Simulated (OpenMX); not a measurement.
# Zr (P6_3/mmc) in OpenMX: a series of runs

The runs below take Zr through band structure, single point, equation of state, with PBE.

All numbers are computed with OpenMX 3.8.5; they aren't measurements. Logs are shortened: lines on timing, memory, paths and dates and some standing lists are left out, and cuts for length are marked.

## Step 1: Starting point

It takes space group P6_3/mmc (No. 194, hexagonal). The conventional cell has a = 3.232 Å, b = 3.232 Å, c = 5.147 Å, α = 90.00°, β = 90.00°, γ = 120.00°. Zr (site symmetry -6m2) has 12 Zr at 3.18 to 3.23 Å as nearest neighbours.

## Step 2: Band structure, PBE

Input file Zr.dat:

```
System.CurrrentDirectory             ./
System.Name                          Zr
DATA.PATH                            ./DFT_DATA13
level.of.stdout                      1
level.of.fileout                     1
Species.Number                       1
<Definition.of.Atomic.Species
  Zr  Zr7.0-s3p2d2f1         Zr_PBE13
Definition.of.Atomic.Species>

Atoms.Number                         2
Atoms.SpeciesAndCoordinates.Unit     FRAC
<Atoms.SpeciesAndCoordinates
    1  Zr    0.6666666667    0.3333333333    0.7500000000   6.000  6.000
    2  Zr    0.3333333333    0.6666666667    0.2500000000   6.000  6.000
Atoms.SpeciesAndCoordinates>

Atoms.UnitVectors.Unit               Ang
<Atoms.UnitVectors
     3.2320000000    0.0000000000    0.0000000000
    -1.6160000000    2.7989941050    0.0000000000
     0.0000000000    0.0000000000    5.1470000000
Atoms.UnitVectors>

scf.XcType                           GGA-PBE
scf.SpinPolarization                 off
scf.ElectronicTemperature            580.226
scf.energycutoff                     400.0
scf.maxIter                          100
scf.EigenvalueSolver                 band
scf.Kgrid                            9 9 5
scf.Mixing.Type                      rmm-diisk
scf.Init.Mixing.Weight               0.05
scf.Min.Mixing.Weight                0.001
scf.Max.Mixing.Weight                0.3
scf.Mixing.History                   25
scf.Mixing.StartPulay                8
scf.criterion                        1.0e-8
scf.stress.tensor                    on
MD.Type                              nomd
Band.dispersion                      on
Band.Nkpath                          9
<Band.kpath
   17   0.000000  0.000000  0.000000    0.500000  0.000000  0.000000  G M
   10   0.500000  0.000000  0.000000    0.333333  0.333333  0.000000  M K
   20   0.333333  0.333333  0.000000    0.000000  0.000000  0.000000  K G
    9   0.000000  0.000000  0.000000    0.000000  0.000000  0.500000  G A
   17   0.000000  0.000000  0.500000    0.500000  0.000000  0.500000  A L
   10   0.500000  0.000000  0.500000    0.333333  0.333333  0.500000  L H
   20   0.333333  0.333333  0.500000    0.000000  0.000000  0.500000  H A
    9   0.500000  0.000000  0.500000    0.500000  0.000000  0.000000  L M
    9   0.333333  0.333333  0.000000    0.333333  0.333333  0.500000  K H
Band.kpath>
```

Potentials or basis: OpenMX 2013 PBE set, Zr7.0-s3p2d2f1, grid cutoff 400 Ry.

Started as:

```bash
$ openmx Zr.dat -nt 1 > Zr.std
```

Zr.out:

```text
Required cutoff energy (Ryd) for 3D-grids = 400.0000
      Used cutoff energy (Ryd) for 3D-grids = 432.1497, 432.1497, 414.0710
  Num. of grids of a-, b-, and c-axes = 35, 35, 63

  Num.Grid1.    35
  Num.Grid2.    35
  Num.Grid3.    63

  Cell_Volume =    314.212900326806 (Bohr^3)
  GridVol     =      0.004071433759 (Bohr^3)
  Cell vectors (bohr) of the grid cell (gtv)
    gtv_a =  0.174502697002,  0.000000000000,  0.000000000000
    gtv_b = -0.087251348501,  0.151123768631,  0.000000000000
    gtv_c =  0.000000000000,  0.000000000000,  0.154387613702
    |gtv_a| =  0.174502697002
    |gtv_b| =  0.174502697001
    |gtv_c| =  0.154387613702

***********************************************************

***********************************************************
                  SCF history at MD= 1
***********************************************************

   SCF=   1  NormRD=  1.000000000000  Uele= -23.885969717134
   SCF=   2  NormRD=  0.489744765187  Uele= -23.911557390517
   SCF=   3  NormRD=  0.454395649034  Uele= -23.937477643481
   SCF=   4  NormRD=  0.306115898750  Uele= -24.045498038675
   SCF=   5  NormRD=  0.208951754571  Uele= -24.111386217845
   SCF=   6  NormRD=  0.144380780195  Uele= -24.151554342910
   SCF=   7  NormRD=  0.100816722169  Uele= -24.176058820549
   SCF=   8  NormRD=  0.070999149737  Uele= -24.191032273626
   SCF=   9  NormRD=  0.003778800732  Uele= -24.215705500522
   SCF=  10  NormRD=  0.000280366104  Uele= -24.215195015453
   SCF=  11  NormRD=  0.000019629110  Uele= -24.215162748823
   SCF=  12  NormRD=  0.000002011542  Uele= -24.215159005778
   SCF=  13  NormRD=  0.000000828865  Uele= -24.215159509931
   SCF=  14  NormRD=  0.000000997908  Uele= -24.215159546578
   SCF=  15  NormRD=  0.000000362844  Uele= -24.215159563745
   SCF=  16  NormRD=  0.000000021050  Uele= -24.215159563861

***********************************************************
        Total energy (Hartree) at MD = 1
***********************************************************

  Uele.        -24.215159563861

  Ukin.         28.973636239439
  UH0.       -1083.583627388262
  UH1.           0.005587868643
  Una.         -53.026434128327
  Unl.          16.328513693364
  Uxc0.         -7.662040338492
  Uxc1.         -7.662040338492
  Ucore.      1009.808980848678
  Uhub.          0.000000000000
  Ucs.           0.000000000000
  Uzs.           0.000000000000
  Uzo.           0.000000000000
  Uef.           0.000000000000
  UvdW           0.000000000000
  Utot.        -96.817423543449

  Note:
[... 19 lines left out ...]
  (see also PRB 72, 045121(2005) for the energy contributions)

  Chemical potential (Hartree)      -0.197400118096

***********************************************************
           Eigenvalues (Hartree) of SCF KS-eq.
***********************************************************

   Chemical Potential (Hatree) =  -0.19740011809646
   Number of States            =  23.99999999999990
   Eigenvalues
              Up-spin           Down-spin

   kloop=0
   k1=  -0.44444 k2=  -0.44445 k3=  -0.40000

    1   -1.98415202851659  -1.98415202851659
    2   -1.98365641620397  -1.98365641620397
    3   -1.19953508907438  -1.19953508907438
    4   -1.19741885842075  -1.19741885842075
    5   -1.18041682741703  -1.18041682741703
    6   -1.17720109681654  -1.17720109681654
[... 12 lines left out ...]
   19    0.01400933810436   0.01400933810436
   20    0.03492353436561   0.03492353436561
   [... 32 higher levels ...]

   kloop=1
   k1=  -0.44444 k2=  -0.44445 k3=  -0.20000

    1   -1.98454455973880  -1.98454455973880
    2   -1.98324711637194  -1.98324711637194
    3   -1.19830235968636  -1.19830235968636
    4   -1.19287172082993  -1.19287172082993
    5   -1.18418620770470  -1.18418620770470
    6   -1.17904283411906  -1.17904283411906
[... 12 lines left out ...]
   19    0.01960828938704   0.01960828938704
   20    0.05236502101633   0.05236502101633
   [... 32 higher levels ...]

   [... 200 further k-points ...]

   kloop=202
[... 40 lines left out ...]
  dxz         0    0.231863215  0.231863215   0.463726430   0.000000000
  dyz         0    0.231811070  0.231811070   0.463622140   0.000000000
   sum over m      1.297819362  1.297819362   2.595638724   0.000000000
  d3z^2-r^2   1   -0.007577016 -0.007577016  -0.015154033   0.000000000
  dx^2-y^2    1   -0.008120404 -0.008120404  -0.016240807   0.000000000
  dxy         1   -0.008073231 -0.008073231  -0.016146461   0.000000000
  dxz         1   -0.007877081 -0.007877081  -0.015754162   0.000000000
  dyz         1   -0.007887178 -0.007887178  -0.015774356   0.000000000
   sum over m     -0.039534910 -0.039534910  -0.079069819   0.000000000
   sum over m+mul  1.258284452  1.258284452   2.516568904   0.000000000
  f5z^2-3r^2  0    0.024036967  0.024036967   0.048073933   0.000000000
  f5xz^2-xr^2 0    0.006553962  0.006553962   0.013107923   0.000000000
  f5yz^2-yr^2 0    0.006552410  0.006552410   0.013104820   0.000000000
  fzx^2-zy^2  0    0.012721383  0.012721383   0.025442765   0.000000000
  fxyz        0    0.012731276  0.012731276   0.025462552   0.000000000
  fx^3-3*xy^2 0    0.004435593  0.004435593   0.008871186   0.000000000
  f3yx^2-y^3  0    0.023095660  0.023095660   0.046191320   0.000000000
   sum over m      0.090127249  0.090127249   0.180254499   0.000000000
   sum over m+mul  0.090127249  0.090127249   0.180254499   0.000000000

    2   Zr          Up spin      Down spin     Sum           Diff
            multiple
  s           0    1.001027027  1.001027027   2.002054054   0.000000000
   sum over m      1.001027027  1.001027027   2.002054054   0.000000000
  s           1    0.320259448  0.320259448   0.640518896   0.000000000
   sum over m      0.320259448  0.320259448   0.640518896   0.000000000
  s           2    0.006586114  0.006586114   0.013172227   0.000000000
   sum over m      0.006586114  0.006586114   0.013172227   0.000000000
   sum over m+mul  1.327872589  1.327872589   2.655745177   0.000000000
  px          0    0.996863850  0.996863850   1.993727701   0.000000000
  py          0    0.996825290  0.996825290   1.993650580   0.000000000
  pz          0    0.996091039  0.996091039   1.992182078   0.000000000
   sum over m      2.989780180  2.989780180   5.979560359   0.000000000
  px          1    0.116060762  0.116060762   0.232121524   0.000000000
  py          1    0.116070522  0.116070522   0.232141043   0.000000000
  pz          1    0.101804243  0.101804243   0.203608487   0.000000000
   sum over m      0.333935527  0.333935527   0.667871054   0.000000000
   sum over m+mul  3.323715706  3.323715706   6.647431413   0.000000000
  d3z^2-r^2   0    0.287959191  0.287959191   0.575918381   0.000000000
  dx^2-y^2    0    0.272799807  0.272799807   0.545599615   0.000000000
  dxy         0    0.273386085  0.273386085   0.546772170   0.000000000
  dxz         0    0.231863216  0.231863216   0.463726432   0.000000000
  dyz         0    0.231811071  0.231811071   0.463622143   0.000000000
   sum over m      1.297819371  1.297819371   2.595638741   0.000000000
  d3z^2-r^2   1   -0.007577016 -0.007577016  -0.015154033   0.000000000
  dx^2-y^2    1   -0.008120404 -0.008120404  -0.016240807   0.000000000
  dxy         1   -0.008073231 -0.008073231  -0.016146461   0.000000000
  dxz         1   -0.007877081 -0.007877081  -0.015754162   0.000000000
  dyz         1   -0.007887178 -0.007887178  -0.015774356   0.000000000
   sum over m     -0.039534910 -0.039534910  -0.079069820   0.000000000
   sum over m+mul  1.258284461  1.258284461   2.516568921   0.000000000
  f5z^2-3r^2  0    0.024036967  0.024036967   0.048073933   0.000000000
  f5xz^2-xr^2 0    0.006553962  0.006553962   0.013107923   0.000000000
  f5yz^2-yr^2 0    0.006552410  0.006552410   0.013104820   0.000000000
  fzx^2-zy^2  0    0.012721383  0.012721383   0.025442765   0.000000000
  fxyz        0    0.012731276  0.012731276   0.025462552   0.000000000
  fx^3-3*xy^2 0    0.004435593  0.004435593   0.008871186   0.000000000
  f3yx^2-y^3  0    0.023095660  0.023095660   0.046191320   0.000000000
   sum over m      0.090127250  0.090127250   0.180254499   0.000000000
   sum over m+mul  0.090127250  0.090127250   0.180254499   0.000000000

***********************************************************
       xyz-coordinates (Ang) and forces (Hartree/Bohr)
***********************************************************

<coordinates.forces
  2
    1    Zr     1.61600   0.93300   3.86025   0.000046962919 -0.000079696599  0.000109412174
    2    Zr    -0.00000   1.86600   1.28675  -0.000046962918  0.000079696599 -0.000109412174
coordinates.forces>

***********************************************************
       Fractional coordinates of the final structure
***********************************************************

     1     Zr     0.66666666670000   0.33333333330000   0.75000000000000
     2     Zr     0.33333333330000   0.66666666670000   0.25000000000000
```

It took 1.9 min on 1 thread of Arm Neoverse V1, shared host; peak memory 0.79 GiB.

What came out:

* Free energy: -2634.5522 eV
* Pressure: 0.7 GPa
* Largest force: 0.007 eV/Å
* Band gap along the path: none (metal or under the smearing width)

Forces on the atoms (eV/Å):
```
Zr   0.002 -0.004  0.006
Zr  -0.002  0.004 -0.006
```

Levels at the corners of the path, in eV from the Fermi level:
| point | band 8 | band 9 | band 10 | band 11 | band 12 | band 13 | band 14 | band 15 | band 16 | band 17 |
| --- | --- | --- | --- | --- | --- | --- | --- | --- | --- | --- |
| Γ | -26.36 | -5.64 | -3.03 | 0.86 | 0.87 | 1.02 | 1.12 | 1.56 | 1.57 | 2.14 |
| M | -26.47 | -2.56 | -2.51 | -2.15 | -0.24 | 0.53 | 0.76 | 1.46 | 4.88 | 5.28 |
| K | -26.74 | -2.11 | -1.38 | -1.38 | -1.15 | 0.24 | 0.24 | 1.80 | 4.30 | 4.30 |
| Γ | -26.36 | -5.64 | -3.03 | 0.86 | 0.87 | 1.02 | 1.12 | 1.56 | 1.57 | 2.14 |
| A | -26.43 | -3.94 | -3.94 | 0.03 | 0.03 | 0.77 | 0.77 | 0.78 | 0.78 | 3.94 |
| L | -26.60 | -2.86 | -2.86 | -1.06 | -1.06 | 1.60 | 1.60 | 2.20 | 2.20 | 5.12 |
| H | -26.53 | -1.44 | -1.44 | -1.29 | -1.29 | -0.06 | -0.06 | 2.03 | 2.03 | 4.39 |
| A|L | -26.43 | -3.94 | -3.94 | 0.03 | 0.03 | 0.77 | 0.77 | 0.78 | 0.78 | 3.94 |
| M|K | -26.47 | -2.56 | -2.51 | -2.15 | -0.24 | 0.53 | 0.76 | 1.46 | 4.88 | 5.28 |
| H | -26.53 | -1.44 | -1.44 | -1.29 | -1.29 | -0.06 | -0.06 | 2.03 | 2.03 | 4.39 |

Caveat: the basis of atomic orbitals isn't converged, which shifts pressures, moduli and gaps.

## Step 3: Single point, PBE, 23.28 Å³/atom

Edit Zr.dat of step 2 so:

```diff
@@ -4,3 +4,3 @@
 level.of.stdout                      1
-level.of.fileout                     1
+level.of.fileout                     0
 Species.Number                       1
@@ -38,16 +38,2 @@
 scf.criterion                        1.0e-8
-scf.stress.tensor                    on
 MD.Type                              nomd
-Band.dispersion                      on
-Band.Nkpath                          9
-<Band.kpath
-   17   0.000000  0.000000  0.000000    0.500000  0.000000  0.000000  G M
-   10   0.500000  0.000000  0.000000    0.333333  0.333333  0.000000  M K
-   20   0.333333  0.333333  0.000000    0.000000  0.000000  0.000000  K G
-    9   0.000000  0.000000  0.000000    0.000000  0.000000  0.500000  G A
-   17   0.000000  0.000000  0.500000    0.500000  0.000000  0.500000  A L
-   10   0.500000  0.000000  0.500000    0.333333  0.333333  0.500000  L H
-   20   0.333333  0.333333  0.500000    0.000000  0.000000  0.500000  H A
-    9   0.500000  0.000000  0.500000    0.500000  0.000000  0.000000  L M
-    9   0.333333  0.333333  0.000000    0.333333  0.333333  0.500000  K H
-Band.kpath>
```

Potentials or basis: OpenMX 2013 PBE set, Zr7.0-s3p2d2f1, fixed grid of 35 × 35 × 63 points.

Started as:

```bash
$ openmx Zr.dat -nt 1 > Zr.std
```

It took 1.7 min on 1 thread of Arm Neoverse V1, shared host; peak memory 0.78 GiB.

It converged, with:

```
Free energy            : -2634.5522 eV
Largest force          : 0.007 eV/Å
Band gap on the k mesh : none (metal or under the smearing width)
```

Caveat: the basis of atomic orbitals isn't converged, which shifts pressures, moduli and gaps.

## Step 4: Single point, PBE, 22.82 Å³/atom (volume scaled by 0.98)

Edit Zr.dat of step 3 so:

```diff
@@ -19,5 +19,5 @@
 <Atoms.UnitVectors
-     3.2320000000    0.0000000000    0.0000000000
-    -1.6160000000    2.7989941050    0.0000000000
-     0.0000000000    0.0000000000    5.1470000000
+     3.2103080712    0.0000000000    0.0000000000
+    -1.6051540356    2.7802083436    0.0000000000
+     0.0000000000    0.0000000000    5.1124553350
 Atoms.UnitVectors>
@@ -27,3 +27,2 @@
 scf.ElectronicTemperature            580.226
-scf.energycutoff                     400.0
 scf.maxIter                          100
@@ -39 +38,3 @@
 MD.Type                              nomd
+scf.Ngrid                            35 35 63
+scf.energycutoff                     400.0
```

Started as:

```bash
$ openmx Zr.dat -nt 1 > Zr.std
```

It took 1.7 min on 1 thread of Arm Neoverse V1, shared host; peak memory 0.79 GiB.

It converged, with:

* Free energy: -2634.5422 eV
* Largest force: 0.010 eV/Å
* Band gap on the k mesh: none (metal or under the smearing width)

Caveat: the basis of atomic orbitals isn't converged, which shifts pressures, moduli and gaps.

## Step 5: Single point, PBE, 23.75 Å³/atom (volume scaled by 1.02)

Edit Zr.dat of step 4 so:

```diff
@@ -19,5 +19,5 @@
 <Atoms.UnitVectors
-     3.2103080712    0.0000000000    0.0000000000
-    -1.6051540356    2.7802083436    0.0000000000
-     0.0000000000    0.0000000000    5.1124553350
+     3.2534045973    0.0000000000    0.0000000000
+    -1.6267022986    2.8175310300    0.0000000000
+     0.0000000000    0.0000000000    5.1810870861
 Atoms.UnitVectors>
```

Started as:

```bash
$ openmx Zr.dat -nt 1 > Zr.std
```

Run time: 97 s. Hardware: 1 thread of Arm Neoverse V1, shared host; peak memory 0.78 GiB.

The run converged. Its results:

```
Free energy            : -2634.5505 eV
Largest force          : 0.007 eV/Å
Band gap on the k mesh : none (metal or under the smearing width)
```

Caveat: the basis of atomic orbitals isn't converged, which shifts pressures, moduli and gaps.

## Step 6: Single point, PBE, 22.35 Å³/atom (volume scaled by 0.96)

Edit Zr.dat of step 5 so:

```diff
@@ -19,5 +19,5 @@
 <Atoms.UnitVectors
-     3.2534045973    0.0000000000    0.0000000000
-    -1.6267022986    2.8175310300    0.0000000000
-     0.0000000000    0.0000000000    5.1810870861
+     3.1883189697    0.0000000000    0.0000000000
+    -1.5941594848    2.7611652231    0.0000000000
+     0.0000000000    0.0000000000    5.0774374186
 Atoms.UnitVectors>
```

Potentials or basis: OpenMX 2013 PBE set, Zr7.0-s3p2d2f1, fixed grid of 35 × 35 × 63 points.

Started as:

```bash
$ openmx Zr.dat -nt 1 > Zr.std
```

Wall time 1.7 min (1 thread of Arm Neoverse V1, shared host); peak memory 0.81 GiB.

The run converged. Its results:

| Quantity | Value |
| --- | --- |
| Free energy | -2634.5194 eV |
| Largest force | 0.006 eV/Å |
| Band gap on the k mesh | none (metal or under the smearing width) |

Caveat: the basis of atomic orbitals isn't converged, which shifts pressures, moduli and gaps.

## Step 7: Single point, PBE, 24.21 Å³/atom (volume scaled by 1.04)

Edit Zr.dat of step 6 so:

```diff
@@ -19,5 +19,5 @@
 <Atoms.UnitVectors
-     3.1883189697    0.0000000000    0.0000000000
-    -1.5941594848    2.7611652231    0.0000000000
-     0.0000000000    0.0000000000    5.0774374186
+     3.2745311931    0.0000000000    0.0000000000
+    -1.6372655966    2.8358271987    0.0000000000
+     0.0000000000    0.0000000000    5.2147314515
 Atoms.UnitVectors>
```

Started as:

```bash
$ openmx Zr.dat -nt 1 > Zr.std
```

Wall time 99 s (1 thread of Arm Neoverse V1, shared host); peak memory 0.77 GiB.

The run converged. Its results:

```yaml
Free_energy: -2634.5382 eV
Largest_force: 0.011 eV/Å
Band_gap_on_the_k_mesh: none (metal or under the smearing width)
```

Caveat: the basis of atomic orbitals isn't converged, which shifts pressures, moduli and gaps.

## Step 8: Single point, PBE, 21.88 Å³/atom (volume scaled by 0.94)

Edit Zr.dat of step 7 so:

```diff
@@ -19,5 +19,5 @@
 <Atoms.UnitVectors
-     3.2745311931    0.0000000000    0.0000000000
-    -1.6372655966    2.8358271987    0.0000000000
-     0.0000000000    0.0000000000    5.2147314515
+     3.1660223034    0.0000000000    0.0000000000
+    -1.5830111517    2.7418557436    0.0000000000
+     0.0000000000    0.0000000000    5.0419297016
 Atoms.UnitVectors>
```

Started as:

```bash
$ openmx Zr.dat -nt 1 > Zr.std
```

Run time: 1.7 min. Hardware: 1 thread of Arm Neoverse V1, shared host; peak memory 0.81 GiB.

It converged, with:

| Property | Result |
| --- | --- |
| Free energy | -2634.4827 eV |
| Largest force | 0.007 eV/Å |
| Band gap on the k mesh | none (metal or under the smearing width) |

Caveat: the basis of atomic orbitals isn't converged, which shifts pressures, moduli and gaps.

## Step 9: Single point, PBE, 24.68 Å³/atom (volume scaled by 1.06)

Edit Zr.dat of step 8 so:

```diff
@@ -19,5 +19,5 @@
 <Atoms.UnitVectors
-     3.1660223034    0.0000000000    0.0000000000
-    -1.5830111517    2.7418557436    0.0000000000
-     0.0000000000    0.0000000000    5.0419297016
+     3.2953886421    0.0000000000    0.0000000000
+    -1.6476943210    2.8538902793    0.0000000000
+     0.0000000000    0.0000000000    5.2479471970
 Atoms.UnitVectors>
```

Potentials or basis: OpenMX 2013 PBE set, Zr7.0-s3p2d2f1, fixed grid of 35 × 35 × 63 points.

Started as:

```bash
$ openmx Zr.dat -nt 1 > Zr.std
```

It took 97 s on 1 thread of Arm Neoverse V1, shared host; peak memory 0.76 GiB.

The run converged. Its results:

```
Free energy            : -2634.5159 eV
Largest force          : 0.006 eV/Å
Band gap on the k mesh : none (metal or under the smearing width)
```

Caveat: the basis of atomic orbitals isn't converged, which shifts pressures, moduli and gaps.

## Step 10: Equation of state, PBE

This step only gathers the single runs of the series.

It converged, with:

```yaml
Equilibrium_volume: 23.44 Å³/atom
Bulk_modulus_at_fixed_shape_and_positions: 98 GPa
Pressure_derivative_of_the_bulk_modulus: 3.4
```

Energy against volume, from the lowest point:
```csv
volume (Å³/atom),energy (meV/atom)
21.884,34.72
22.350,16.38
22.815,4.99
23.281,0.00
23.746,0.82
24.212,7.00
24.678,18.12
```

Caveat: volumes in these bases differ from converged ones by about 1 %, for some elements by several; the cell was scaled at fixed shape and fractional positions, which overstates the stiffness of a crystal with free parameters, most of all of layers and chains; the basis of atomic orbitals isn't converged, which shifts pressures, moduli and gaps.
